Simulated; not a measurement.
**TiNCl: tuning threads**

Input of the first run (threads 56); the others differ in this setting and in those tied to it:

Contents of input.yaml:

```yaml
crystal:
  lattice:
    - [3.258, 0.0, 0.0]
    - [0.0, 3.937, 0.0]
    - [0.0, 0.0, 7.803]
  atoms:
    - { symbol: Ti, position: [0.5, 0.0, 0.9] }
    - { symbol: Ti, position: [0.0, 0.5, 0.1] }
    - { symbol: Cl, position: [0.0, 0.0, 0.67] }
    - { symbol: Cl, position: [0.5, 0.5, 0.33] }
    - { symbol: "N", position: [0.0, 0.0, 0.05] }
    - { symbol: "N", position: [0.5, 0.5, 0.95] }
kpoints:
  mp_grid: { grid: [8, 7, 4] }
scf:
  occupations: { method: fermi_dirac, width: 0.05 }
hamiltonian:
  xc: pbe
  pseudopotentials: { kind: all_electron, datasets: crystal }
output:
  forces: true
  stress: true
  eigenvalues: true
```

Potentials or basis: all-electron PAW datasets made for the crystal.

Run with:

```console
$ dft run input.yaml --threads 56 --pin off --max-ram 65536MiB --backend cpu --events-out ev --progress --plain --runs-dir out
```

Hardware: Arm Neoverse N1.

```csv
threads,energy less the last converged row (meV/atom),SCF cycles,wall time (s),peak memory (GiB)
56,0.00,12,4.9,2.4
32,0.00,12,5.3,2.1
16,0.00,12,6.9,1.6
8,0.00,12,11,1.3
4,0.00,12,20,1.2
```

Fastest here: 56 (4.9 s), level within noise with 32; slowest of those that converged: 4 (20 s). These are single runs, one after another on one machine, so differences under about a fifth mean little.

Caveat: an odd mesh through Γ misses points on the zone boundary, where band edges often lie.
